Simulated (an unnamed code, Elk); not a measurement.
Files that Elk wrote for SnS2, in atomic units. Method: DFT, PBE, all-electron APW+lo, Dirac cores, scalar-relativistic bands in Elk 11.2.3 with local patches.

```
CELL_PARAMETERS angstrom
3.59830 0.00000 0.00000
-1.79915 3.11622 0.00000
0.00000 0.00000 5.49400
ATOMIC_POSITIONS crystal
Sn 0.00000 0.00000 0.00000
S 0.66667 0.33333 0.26390
S 0.33333 0.66667 0.73610
```

The cell comes from COD entry 7038081, which wasn't checked; take it as a given geometry.

Settings: a Γ-centred 9×9×5 k mesh, Fermi–Dirac smearing of 0.0272 eV, R·Kmax = 8 on the mean sphere radius, lmax = 10, no spin polarisation; local orbitals for empty d or f shells were added to the species files; the unnamed code's LAPW agrees with Elk's plain run of this crystal within 0.15 eV in the gap (where the two part, Elk's levels and gaps are left out).

EVALCORE.OUT

```
Species :    1 (Sn), atom :    1
 n =  1, l =  0, k =  1 :   -1065.186976    
 n =  2, l =  0, k =  1 :   -160.4298392    
 n =  2, l =  1, k =  1 :   -149.8264043    
 n =  2, l =  1, k =  2 :   -141.3500193    
 n =  3, l =  0, k =  1 :   -30.64555389    
 n =  3, l =  1, k =  1 :   -26.33896944    
 n =  3, l =  1, k =  2 :   -24.79105861    
 n =  3, l =  2, k =  2 :   -17.18231237    
 n =  3, l =  2, k =  3 :   -16.86279327    
 n =  4, l =  0, k =  1 :   -4.528238463    
Species :    2 (S), atom :    1
 n =  1, l =  0, k =  1 :   -87.92935160    
 n =  2, l =  0, k =  1 :   -7.306821076    
 n =  2, l =  1, k =  1 :   -5.308333444    
 n =  2, l =  1, k =  2 :   -5.261975980    
Species :    2 (S), atom :    2
 n =  1, l =  0, k =  1 :   -87.92935160    
 n =  2, l =  0, k =  1 :   -7.306821076    
 n =  2, l =  1, k =  1 :   -5.308333444    
 n =  2, l =  1, k =  2 :   -5.261975980
```

LINENGY.OUT

```
Species : 1 (Sn), atom : 1
 APW functions :
  l = 0, energy derivative = 0 :   0.1500000000    
  l = 1, energy derivative = 0 :   0.1500000000    
  l = 2, energy derivative = 0 :   0.1500000000    
  l = 3, energy derivative = 0 :   0.1500000000    
  l = 4, energy derivative = 0 :   0.1500000000    
  l = 5, energy derivative = 0 :   0.1500000000    
  l = 6, energy derivative = 0 :   0.1500000000    
  l = 7, energy derivative = 0 :   0.1500000000    
  l = 8, energy derivative = 0 :   0.1500000000    
  l = 9, energy derivative = 0 :   0.1500000000    
  l = 10, energy derivative = 0 :   0.1500000000    
 local-orbital functions :
  l.o. = 1, l = 0, energy derivative = 0 :   0.1500000000    
  l.o. = 1, l = 0, energy derivative = 1 :   0.1500000000    
  l.o. = 2, l = 1, energy derivative = 0 :   0.1500000000    
  l.o. = 2, l = 1, energy derivative = 1 :   0.1500000000    
  l.o. = 3, l = 2, energy derivative = 0 :   0.1500000000    
  l.o. = 3, l = 2, energy derivative = 1 :   0.1500000000    
  l.o. = 4, l = 1, energy derivative = 0 :   0.1500000000    
  l.o. = 4, l = 1, energy derivative = 0 :   -2.903489793    
  l.o. = 5, l = 2, energy derivative = 0 :   0.1500000000    
  l.o. = 5, l = 2, energy derivative = 0 :  -0.5549638280    
Species : 2 (S), atom : 1
 APW functions :
  l = 0, energy derivative = 0 :   0.1500000000    
  l = 1, energy derivative = 0 :   0.1500000000    
  l = 2, energy derivative = 0 :   0.1500000000    
  l = 3, energy derivative = 0 :   0.1500000000    
  l = 4, energy derivative = 0 :   0.1500000000    
  l = 5, energy derivative = 0 :   0.1500000000    
  l = 6, energy derivative = 0 :   0.1500000000    
  l = 7, energy derivative = 0 :   0.1500000000    
  l = 8, energy derivative = 0 :   0.1500000000    
  l = 9, energy derivative = 0 :   0.1500000000    
  l = 10, energy derivative = 0 :   0.1500000000    
 local-orbital functions :
  l.o. = 1, l = 0, energy derivative = 0 :   0.1500000000    
  l.o. = 1, l = 0, energy derivative = 1 :   0.1500000000    
  l.o. = 2, l = 1, energy derivative = 0 :   0.1500000000    
  l.o. = 2, l = 1, energy derivative = 1 :   0.1500000000    
  l.o. = 3, l = 0, energy derivative = 0 :   0.1500000000    
  l.o. = 3, l = 0, energy derivative = 0 :   0.9572798446E-01
  l.o. = 4, l = 2, energy derivative = 0 :   0.3000000000    
  l.o. = 4, l = 2, energy derivative = 1 :   0.3000000000    
  l.o. = 5, l = 2, energy derivative = 0 :   0.3000000000    
  l.o. = 5, l = 2, energy derivative = 1 :   0.3000000000    
  l.o. = 5, l = 2, energy derivative = 2 :   0.3000000000    
Species : 2 (S), atom : 2
 APW functions :
  l = 0, energy derivative = 0 :   0.1500000000    
  l = 1, energy derivative = 0 :   0.1500000000    
  l = 2, energy derivative = 0 :   0.1500000000    
  l = 3, energy derivative = 0 :   0.1500000000    
  l = 4, energy derivative = 0 :   0.1500000000    
  l = 5, energy derivative = 0 :   0.1500000000    
  l = 6, energy derivative = 0 :   0.1500000000    
  l = 7, energy derivative = 0 :   0.1500000000    
  l = 8, energy derivative = 0 :   0.1500000000    
  l = 9, energy derivative = 0 :   0.1500000000    
  l = 10, energy derivative = 0 :   0.1500000000    
 local-orbital functions :
  l.o. = 1, l = 0, energy derivative = 0 :   0.1500000000    
  l.o. = 1, l = 0, energy derivative = 1 :   0.1500000000    
  l.o. = 2, l = 1, energy derivative = 0 :   0.1500000000    
  l.o. = 2, l = 1, energy derivative = 1 :   0.1500000000    
  l.o. = 3, l = 0, energy derivative = 0 :   0.1500000000    
  l.o. = 3, l = 0, energy derivative = 0 :   0.9572798446E-01
  l.o. = 4, l = 2, energy derivative = 0 :   0.3000000000    
  l.o. = 4, l = 2, energy derivative = 1 :   0.3000000000    
  l.o. = 5, l = 2, energy derivative = 0 :   0.3000000000    
  l.o. = 5, l = 2, energy derivative = 1 :   0.3000000000    
  l.o. = 5, l = 2, energy derivative = 2 :   0.3000000000
```

Q: The reference level, the valence-band top, lies at 0.22146 Ha. How far below it, in eV, is the 3d5/2 level of the first atom?

A: 464.89 eV.

Wall-clock times with 3 atoms in the input: unnamed code, 45 s on one thread (processor not recorded). Time covers all that its run computed. Some hosts were shared with other jobs. The unnamed code was a development build.
